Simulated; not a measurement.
MnPt3:

```
CELL_PARAMETERS angstrom
3.90000 0.00000 0.00000
0.00000 3.90000 0.00000
0.00000 0.00000 3.90000
ATOMIC_POSITIONS crystal
Pt 0.50000 0.50000 0.00000
Pt 0.50000 0.00000 0.50000
Pt 0.00000 0.50000 0.50000
Mn 0.00000 0.00000 0.00000
```

Alike in all runs: program unnamed; functional PBEsol; potentials or basis built-in PAW; cutoff 420 eV (not typed: the program's choice for these potentials); k mesh 7 × 7 × 7; occupations fermi-dirac, width 0.05 eV.

The same cell was started in several ways:

| start | free energy over the lowest (meV/atom) | net moment (μB) | site or absolute moments (μB) | gap |
| --- | --- | --- | --- | --- |
| collinear spin, ferromagnetic start of up to 5.5 μB | 0.0 | 4.21 | Pt +0.15; Mn +3.74 | none (metal or under the smearing width) |
| collinear spin, random start of up to 4.24 μB | 0.0 | 4.21 | Pt +0.15; Mn +3.74 | none (metal or under the smearing width) |
| no spin polarisation | 355.2 | - | - | none (metal or under the smearing width) |
| collinear spin, ferromagnetic start of up to 4 μB | 0.0 | 4.21 | Pt +0.15; Mn +3.74 | none (metal or under the smearing width) |

Allowing spin polarisation gains 355 meV/atom. A still lower state may exist.

Timing: 4 timed runs behind this (PBEsol single point; inputs of 4 atoms) needed 2.8 to 10 s of wall time each, on 2 threads of Intel Xeon at 2.5 GHz (Skylake/Cascade Lake). Launch command: `dft run input.yaml --threads 2 --pin off --max-ram 5632MiB --backend cpu --events-out ev --progress --plain --runs-dir out`. The hosts were shared, and the program was a development build.
